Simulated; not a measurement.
TiRh:

```
CELL_PARAMETERS angstrom
3.11520 0.00000 0.00000
0.00000 3.11520 0.00000
0.00000 0.00000 3.11520
ATOMIC_POSITIONS crystal
Rh 0.00000 0.00000 0.00000
Ti 0.50000 0.50000 0.50000
```

The cell comes from a database or a generator and needn't be the stable form of this composition.

* Program: an electronic-structure code
* Task: relaxation of cell and atoms
* Functional: PBEsol
* Dispersion: D3(BJ)
* Potentials or basis: built-in PAW
* Cutoff: 420 eV (not typed: the program's choice for these potentials)
* k mesh: 9 × 9 × 9
* Occupations: fermi-dirac, width 0.05 eV
* Spin: no spin polarisation

At the start: volume 15.12 Å³/atom.

Problem. Where does the relaxation end?

Solution. It ends after 5 steps and the volume is 14.00 Å³/atom (-7.4 %); space group Pm-3m (No. 221, to 0.05 Å).

The path:
| step | energy change (eV) | largest force (eV/Å) | volume (Å³) |
| --- | --- | --- | --- |
| 1 | 0.0000 | 0.0000 | 30.23 |
| 2 | -0.1076 | 0.0000 | 28.26 |
| 3 | -0.1093 | 0.0000 | 27.96 |
| 4 | -0.1093 | 0.0000 | 28.00 |
| 5 | -0.1086 | 0.0000 | 28.00 |

Final structure:
```
CELL_PARAMETERS angstrom
3.03660 0.00000 0.00000
0.00000 3.03660 0.00000
0.00000 0.00000 3.03660
ATOMIC_POSITIONS crystal
Rh 0.00000 0.00000 0.00000
Ti 0.50000 0.50000 0.50000
```

Caveat: the plane-wave basis is chosen anew once the cell has moved, so the energies of steps on either side of that aren't comparable; pairwise dispersion overbinds metals, which lowers pressure and volume; the PAW data sets come from PBE, with cores solved anew for the run's functional, which leaves a small shift of forces and pressure.

Time and hardware: the PBEsol+D3(BJ) cell relaxation behind this (2 atoms in its input) took 3.7 s of wall time on 2 threads of Intel Xeon Platinum 8488C (Sapphire Rapids), with a peak memory of 0.33 GiB. Launch command: `dft run input.yaml --threads 2 --pin off --max-ram 5632MiB --backend cpu --events-out ev --progress --plain --runs-dir out`. The host was shared with other jobs. The program was a development build.
